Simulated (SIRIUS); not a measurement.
# BP: single point with PBE

The system is BP.

```
CELL_PARAMETERS angstrom
0.00000 -2.26900 -2.26900
0.00000 2.26900 -2.26900
4.53800 0.00000 0.00000
ATOMIC_POSITIONS crystal
B 0.49552 0.53477 0.50030
B 0.00149 0.98841 0.99990
P 0.00149 0.48841 0.24990
P 0.50149 0.98841 0.74990
```

The cell isn't the ideal one: atom 1 moved 0.15 Å.

* Program: SIRIUS 7.10.0
* Task: single point
* Functional: PBE
* Potentials or basis: PseudoDojo 0.4.1 PBE standard (scalar relativistic)
* Cutoff: 1054 eV
* Density cutoff: 4214 eV
* k mesh: 8 × 8 × 6
* Occupations: fermi-dirac, width 0.05 eV
* Spin: no spin polarisation
* Libxc names: ["XC_GGA_X_PBE", "XC_GGA_C_PBE"]
* Energy tol: 1e-08 Ha
* Density tol: 1e-06
* Mixer: anderson
* Mixing beta: 0.7
* Max scf: 100
* Radial cutoff for the potentials' integrals: 6.5 bohr

| Property | Result |
| --- | --- |
| Pressure | 2.1 GPa |
| Largest force | 2.820 eV/Å |
| Band gap on the k mesh | 0.62 eV |

Forces on the atoms (eV/Å):
```
B   -0.622 -2.162  1.701
B   -0.024 -0.120  0.092
P    0.112  0.645 -0.258
P    0.535  1.637 -1.535
```

Stress tensor (GPa, compression positive):
```
 2.64  2.48 -3.16
 2.48  1.67 -1.14
-3.16 -1.14  2.03
```

Wall time 4.2 min on 1 thread of Arm Neoverse V1, on a shared host, peak memory 1.4 GiB.

Caveat: forces of over 1 eV/Å show positions far from the minimum, so gaps and moduli don't describe the material at rest. A k mesh can miss the band edges.
